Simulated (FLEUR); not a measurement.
# CdTe (F-43m) in FLEUR: single point with PBEsol

Aim: the single point of CdTe with PBEsol.

Program: FLEUR MaX-R8.1 (later development tree). These are calculated values, not measurements. Logs are shortened: lines on timing, memory, paths and dates and some standing lists are left out, and cuts for length are marked.

### Step 1. The undisturbed crystal

The structure is cubic, space group F-43m (No. 216). The conventional cell has a = 6.410 Å, b = 6.410 Å, c = 6.410 Å, α = 90.00°, β = 90.00°, γ = 90.00°. Te (site symmetry -43m) has 4 Cd at 2.78 Å as nearest neighbours. Cd (site symmetry -43m) has 4 Te at 2.78 Å as nearest neighbours.

### Step 2. Single point, PBEsol, collinear spin, ferromagnetic start (cell strained at random at fixed volume)

Contents of inp.xml:

```xml
<?xml version="1.0" encoding="UTF-8" standalone="no"?>
<fleurInput fleurInputVersion="0.39">
   <comment>
      CdTe                                                                                                
   </comment>
   <calculationSetup>
      <cutoffs Kmax="4.0" Gmax="20.0" GmaxXC="20.0" numbands="0"/>
      <scfLoop itmax="60" minDistance="0.00001" maxIterBroyd="15" imix="Anderson" alpha="0.05" precondParam="0.0" spinf="2.0" sdNocoIR="T"/>
      <coreElectrons ctail="T" frcor="F" kcrel="0" coretail_lmax="0"/>
      <xcFunctional name="PBEs" relativisticCorrections="F"/>
      <magnetism jspins="2"/>
      <soc l_soc="F" theta="0.0" phi="0.0" spav="F"/>
      <expertModes spex="0" secvar="F"/>
      <geometryOptimization l_f="F" forcealpha="1.0" forcemix="BFGS" epsdisp="0.00001" epsforce="0.00001"/>
      <ldaU l_linMix="F" mixParam="0.05" spinf="1.0"/>
   </calculationSetup>
   <cell>
      <bzIntegration valenceElectrons="42.0" mode="hist" fermiSmearingEnergy="0.00367493">
         <kPointListSelection listName="default-1"/>
         <!-- k-points included here -->
         <xi:include xmlns:xi="http://www.w3.org/2001/XInclude" href="kpts.xml"> </xi:include>
      </bzIntegration>
      <!-- symmetry operations included here -->
      <xi:include xmlns:xi="http://www.w3.org/2001/XInclude" href="sym.xml"> </xi:include>
      <bulkLattice scale="1.0">
         <bravaisMatrix>
            <row-1>    0.0019879918830792     6.1820916179911807     6.2477312549291613</row-1>
            <row-2>    5.9161712474635939     0.0979312769551458     6.1517898595832197</row-2>
            <row-3>    5.9310736276821894     6.1010526028638346     0.0830270070104256</row-3>
         </bravaisMatrix>
      </bulkLattice>
   </cell>
   <atomSpecies>
      <species name="Tellurium .501" element="Te" atomicNumber="52">
         <mtSphere radius="2.28" gridPoints="753" logIncrement="0.017"/>
         <atomicCutoffs lmax="6" lnonsphr="4"/>
         <electronConfig flipSpins="F">
            <coreConfig>(1s1/2) (2s1/2) (2p1/2) (2p3/2) (3s1/2) (3p1/2) (3p3/2) (4s1/2) (3d3/2) (3d5/2)</coreConfig>
            <valenceConfig>(4p1/2) (4p3/2) (5s1/2) (4d3/2) (4d5/2) (5p1/2) (5p3/2)</valenceConfig>
            <stateOccupation state="(5p1/2)" spinUp="0.6666666666667" spinDown="0.6666666666667"/>
            <stateOccupation state="(5p3/2)" spinUp="1.5838333333333" spinDown="1.0828333333333"/>
         </electronConfig>
         <energyParameters s="5" p="5" d="5" f="4"/>
         <lo type="SCLO" l="1" n="4" eDeriv="0"/>
         <lo type="SCLO" l="1" n="4" eDeriv="1"/>
         <lo type="SCLO" l="2" n="4" eDeriv="0"/>
         <lo type="SCLO" l="2" n="4" eDeriv="1"/>
         <lo type="SCLO" l="0" n="5" eDeriv="2"/>
         <lo type="SCLO" l="3" n="4" eDeriv="2"/>
      </species>
      <species name="Cadmium (Cd)" element="Cd" atomicNumber="48">
         <mtSphere radius="2.53" gridPoints="837" logIncrement="0.015"/>
         <atomicCutoffs lmax="7" lnonsphr="5"/>
         <electronConfig flipSpins="F">
            <coreConfig>(1s1/2) (2s1/2) (2p1/2) (2p3/2) (3s1/2) (3p1/2) (3p3/2) (3d3/2) (3d5/2)</coreConfig>
            <valenceConfig>(4s1/2) (4p1/2) (4p3/2) (5s1/2) (4d3/2) (4d5/2)</valenceConfig>
         </electronConfig>
         <energyParameters s="5" p="5" d="4" f="4"/>
         <lo type="SCLO" l="0" n="4" eDeriv="0"/>
         <lo type="SCLO" l="1" n="4" eDeriv="0"/>
         <lo type="SCLO" l="1" n="4" eDeriv="1"/>
         <lo type="SCLO" l="2" n="4" eDeriv="2"/>
         <lo type="SCLO" l="3" n="4" eDeriv="2"/>
      </species>
   </atomSpecies>
   <atomGroups>
      <atomGroup species="Tellurium .501">
         <relPos label="                   1">-1.000/4.000 -1.000/4.000 -1.000/4.000</relPos>
         <force calculate="T" relaxXYZ="TTT"/>
      </atomGroup>
      <atomGroup species="Cadmium (Cd)">
         <relPos label="                   2">.0000000000 .0000000000 .0000000000</relPos>
         <force calculate="T" relaxXYZ="TTT"/>
      </atomGroup>
   </atomGroups>
   <output dos="F" band="F" slice="F">
      <checks vchk="F" cdinf="F"/>
      <bandDOS minEnergy="-.5*Htr" maxEnergy="0.5*Htr" sigma="0.015" storeEVData="T"/>
      <vacuumDOS vacdos="F" integ="F" star="F" nstars="0" locx1="0.0" locy1="0.0" locx2="0.0" locy2="0.0" nstm="0" tworkf="0.0"/>
      <unfoldingBand unfoldBand="F" supercellX="1" supercellY="1" supercellZ="1"/>
      <plotting iplot="0" polar="F">
         <plot TwoD="T" vec1="  1.0  0.0  0.0" vec2="  0.0  1.0  0.0" vec3="  0.0  0.0  1.0" zero="  0.0  0.0  0.0" file="plot"/>
      </plotting>
      <chargeDensitySlicing numkpt="0" minEigenval="0.0" maxEigenval="0.0" nnne="0" pallst="F"/>
      <specialOutput eonly="F"/>
      <moessbauerParams electricFieldGradient="T" isomerShift="T" coreHyperfine="T" valenceHyperfine="T"/>
      <magneticCircularDichroism mcd="F" energyLo="-10.0" energyUp="0.0"/>
   </output>
  <!-- We include the file relax.xml here to enable relaxations (see documentation) -->
  <xi:include xmlns:xi="http://www.w3.org/2001/XInclude" href="relax.xml"> <xi:fallback/> </xi:include>
</fleurInput>
```

Contents of crystal.txt:

```
CdTe
&input cartesian=F /
0.0010520000  3.2714220000  3.3061570000
3.1307030000  0.0518230000  3.2553870000
3.1385890000  3.2285380000  0.0439360000
1.8897261246
1.0 1.0 1.0

2
52 0.7500000000  0.7500000000  0.7500000000 : 0.501
48 0.0000000000  0.0000000000  0.0000000000

&kpt div1=5 div2=5 div3=5 gamma=T /
```

Potentials or basis: all-electron, FLAPW.

Launch:

```sh
$ inpgen -f crystal.txt -profile fast
$ # inp.xml edited to the form shown
$ fleur_MPI
```

What it wrote:

```text
Welcome to FLEUR        (www.flapw.de)
      MaX-Release 8.1          (www.max-centre.eu)

 ========== k-point set info ==========
 Selected k-point list: default-1
 k-point list type: mesh
 5 x 5 x 5
 Number of k points: 63

 ------------Calculation Setup---------------------------
 Number of MPI-tasks      :            1
 Number of PE/node        :            1
 Number of OMP-threads    :            1
 Most efficient MPI parallelization for:
           1           3           7           9          21          63
 Additional eigenvalue parallelization possible
 Number of basis functions:          587
 Approximate size of matrices (H+S) per k-point:         0.010 GB
 --------------------------------------------------------
 Iteration:     1   Distance:       5.33511851 me/bohr^3
 Iteration:     2   Distance:       4.90247327 me/bohr^3
 Iteration:     3   Distance:       2.99956695 me/bohr^3
 Iteration:     4   Distance:       0.94463230 me/bohr^3
 Iteration:     5   Distance:       0.68255276 me/bohr^3
 Iteration:     6   Distance:       0.12891904 me/bohr^3
 Iteration:     7   Distance:       0.09392204 me/bohr^3
 Iteration:     8   Distance:       0.04198492 me/bohr^3
 Iteration:     9   Distance:       0.00906305 me/bohr^3
 Iteration:    10   Distance:       0.00723936 me/bohr^3
 Iteration:    11   Distance:       0.00197640 me/bohr^3
 Iteration:    12   Distance:       0.00118925 me/bohr^3
 Iteration:    13   Distance:       0.00063610 me/bohr^3
 Iteration:    14   Distance:       0.00012586 me/bohr^3
 Iteration:    15   Distance:       0.00003113 me/bohr^3
 Iteration:    16   Distance:       0.00002799 me/bohr^3
 Iteration:    17   Distance:       0.00000971 me/bohr^3

 ********************************************************************
 Run finished successfully
 Stop message:
   all done
 ********************************************************************
```

Wall time 8.1 min (1 thread of Arm Neoverse V1, shared host); peak memory 0.44 GiB.

What came out:

```
Free energy                                           : -337078.7863 eV
Band gap on the k mesh                                : 0.69 eV, direct
Net moment                                            : 0.00 μB per cell
Valence electrons inside the program's atomic spheres : Te 19.00; Cd 18.54 (radii Te 2.28, Cd 2.53 bohr)
```

Core levels (eV from the Fermi level):
```tsv
atom	levels
1 Te	1s1/2 -31586.6, 2s1/2 -4838.5, 2p1/2 -4533.6, 2p3/2 -4259.3, 3s1/2 -958.7, 3p1/2 -833.3, 3p3/2 -782.2, 4s1/2 -159.0, 3d3/2 -560.9, 3d5/2 -550.2
2 Cd	1s1/2 -26492.2, 2s1/2 -3929.6, 2p1/2 -3658.6, 2p3/2 -3466.3, 3s1/2 -729.6, 3p1/2 -621.0, 3p3/2 -586.6, 3d3/2 -394.3, 3d5/2 -387.3
```

Caveat: spin-orbit coupling is left out, which moves the levels of the heavy elements.
